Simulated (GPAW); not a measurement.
TiNi:

```
Ni Ti
1.0
     2.98807    0.00000    0.00000
     0.00000    2.98807    0.00000
     0.00000    0.00000    2.98807
Ni Ti
1 1
Direct
  0.00000 0.00000 0.00000
  0.50000 0.50000 0.50000
```

The cell comes from a database or a generator and needn't be the stable form of this composition.

Base run:

```yaml
Program: GPAW 26.7.0
Functional: PBEsol
Potentials_or_basis: PAW data sets generated in the run's folder for this functional
Cutoff: 600 eV
Basis: pw
k_mesh: 9 × 9 × 9
Occupations: fermi-dirac, width 0.05 eV
Spin: collinear spin, ferromagnetic start
Starting_moments: "[1.0, 1.0] μB"
```

Its results: pressure -2.6 GPa; net moment 0.00 μB per cell.

Problem. The run is repeated on the same cell with these changes: functional from PBEsol to LDA; potentials or basis from PAW data sets generated in the run's folder for this functional to the program's PAW data sets (release 1.2.1) made for this functional. What comes out?

Solution. Pressure -8.5 GPa; net moment 0.00 μB per cell.

Caveats: the stock nickel data set gives pressures a few GPa off other programs.

Wall times with 2 atoms in the input: LDA band structure, 81 s; PBEsol band structure, 92 s. They ran on one thread of Arm Neoverse V1. The times give a sense of scale, and aren't a controlled comparison. The hosts were shared, so the times are rough.
